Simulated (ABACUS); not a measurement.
Write the native input for ABACUS 3.10.1 that does the following.

```yaml
Task: single point
Functional: PBE
Potentials_or_basis: PseudoDojo NC SR 0.4.1 PBE standard
Cutoff: 1129 eV
Density_cutoff: 4517 eV
Basis: plane waves
k_mesh: 8 × 8 × 4
Occupations: fermi-dirac, width 0.05 eV
Spin: no spin polarisation
Radial_cutoff_of_the_potentials_pseudo_rcut: 10 bohr
SCF_threshold_on_the_density: 1e-08
Max_SCF_steps: 100
Eigensolver: dav
Mixing: broyden
Mixing_share: 0.7
Symmetry_key: 1
Bands: 27
```

HfTe2:

```xyz
3
Lattice="3.9924 0.0000 0.0000 -1.9962 3.4575 0.0000 0.0000 0.0000 7.0324" Properties=species:S:1:pos:R:3 pbc="T T T"
Hf   -0.0085    0.0185    0.0195
Te    1.9908    1.1833    5.2423
Te   -0.0496    2.3228    1.7454
```

The cell is a database's computed one.

The cell isn't the ideal one: atoms moved at random, drawn with an rms of 0.05 Å.

One way to write it, as run:

INPUT

```
INPUT_PARAMETERS
suffix              HfTe2
calculation         scf
basis_type          pw
pseudo_dir          ./
symmetry            1
dft_functional      pbe
ecutwfc             83
pseudo_rcut         10
nspin               1
nbands              27
ks_solver           dav
smearing_method     fd
smearing_sigma      0.00367493
scf_thr             1e-08
scf_nmax            100
mixing_type         broyden
mixing_beta         0.7
cal_force           1
cal_stress          1
kpar                4
```

STRU

```
ATOMIC_SPECIES
Hf 178.4900 Hf.upf
Te 127.6000 Te.upf

LATTICE_CONSTANT
1.8897261246

LATTICE_VECTORS
3.9924001523 0.0000000000 0.0000000000
-1.9962000762 3.4575199540 0.0000000000
0.0000000000 0.0000000000 7.0323627100

ATOMIC_POSITIONS
Direct

Hf
0.0
1
0.0005530000 0.0053640000 0.0027710000 1 1 1

Te
0.0
2
0.6697710000 0.3422280000 0.7454500000 1 1 1
0.3234780000 0.6718020000 0.2481980000 1 1 1
```

KPT

```
K_POINTS
0
Gamma
8 8 4 0 0 0
```

Potentials or basis: PseudoDojo NC SR 0.4.1 PBE standard, plane waves.

Run with:

```sh
$ OMP_NUM_THREADS=1 mpirun -np 4 abacus > log
```

Results of the run:

| Quantity | Value |
| --- | --- |
| Pressure | -0.2 GPa |
| Largest force | 0.489 eV/Å |
| Band gap on the k mesh | none (metal or under the smearing width) |

Wall time 62 s on 4 MPI ranks on AMD EPYC 9R45 96-Core Processor (Zen 5) (shared host), peak memory 1.2 GiB a rank.
